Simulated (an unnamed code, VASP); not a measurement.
# One calculation of SnS, two programs

INCAR

```
SYSTEM = SnS
PREC = Accurate
ENCUT = 520
EDIFF = 1E-7
ISMEAR = -1
SIGMA = 0.05
LREAL = .False.
LASPH = .True.
NELM = 80
ALGO = Normal
ISIF = 2
LWAVE = .False.
LCHARG = .False.
GGA = PE
NBANDS = 17
```

File KPOINTS:

```
regular mesh
0
Gamma
  8 8 8
  0 0 0
```

Contents of POSCAR:

```
SnS
1.0
    0.0000000000      2.9000000000      2.9000000000
    2.9000000000      0.0000000000      2.9000000000
    2.9000000000      2.9000000000      0.0000000000
Sn S
1 1
Direct
    0.5071720000      0.5029090000      0.4996910000
   -0.0037280000      0.0118650000     -0.0006810000
```

File input.yaml:

```yaml
crystal:
  lattice:
    - [0.0, 2.9, 2.9]
    - [2.9, 0.0, 2.9]
    - [2.9, 2.9, 0.0]
  atoms:
    - { symbol: Sn, position: [0.507172, 0.502909, 0.499691] }
    - { symbol: S, position: [-0.003728, 0.011865, -0.000681] }
hamiltonian:
  xc: pbe
  pseudopotentials: { kind: paw }
kpoints:
  mp_grid: { grid: [8, 8, 8] }
scf:
  occupations: { method: fermi_dirac, width: 0.05 }
output:
  forces: true
  stress: true
  eigenvalues: true
```

Change from the starting cell: atoms moved at random, drawn with an rms of 0.05 Å.

Alike in both runs: task single point; functional PBE; k mesh 8 × 8 × 8; occupations fermi-dirac, width 0.05 eV; no spin polarisation.

|  | VASP | unnamed code |
| --- | --- | --- |
| version | VASP 6.6.1 | unnamed code |
| potentials or method | VASP PAW PBE potentials, release 64 (Sn_d, S) | unnamed-code PAW |
| plane-wave cutoff (eV) | 520 | 420 |
| valence electrons in the cell | 20 | 20 |

```tsv
	VASP	unnamed code	unnamed code less VASP
gap on the k mesh at the Fermi level (eV)	0.63	0.63	+0.001
least direct gap on the mesh (eV)	0.63	0.63	+0.001
pressure (GPa)	1.3	1.3	+0.05
```

Caveats: spin-orbit coupling is left out, which moves the levels of the heavy elements. A k mesh can miss the band edges.

Time and hardware:

|  | VASP | unnamed code |
| --- | --- | --- |
| wall time | not given | 13 s |
| run on | 1 core | 1 thread |
| processor | Intel Xeon Platinum 8488C (Sapphire Rapids) | Intel Xeon at 2.3 GHz |
| launch command | `mpirun -np 1 vasp_std > vasp.out` | `dft run input.yaml --threads 1 --pin off --max-ram 3584MiB --backend cpu --events-out ev --progress --plain --runs-dir out` |

Each time is that of a single run on a host shared with other jobs, which can slow it. A run may also have computed things that aren't shown. The unnamed code was a development build.
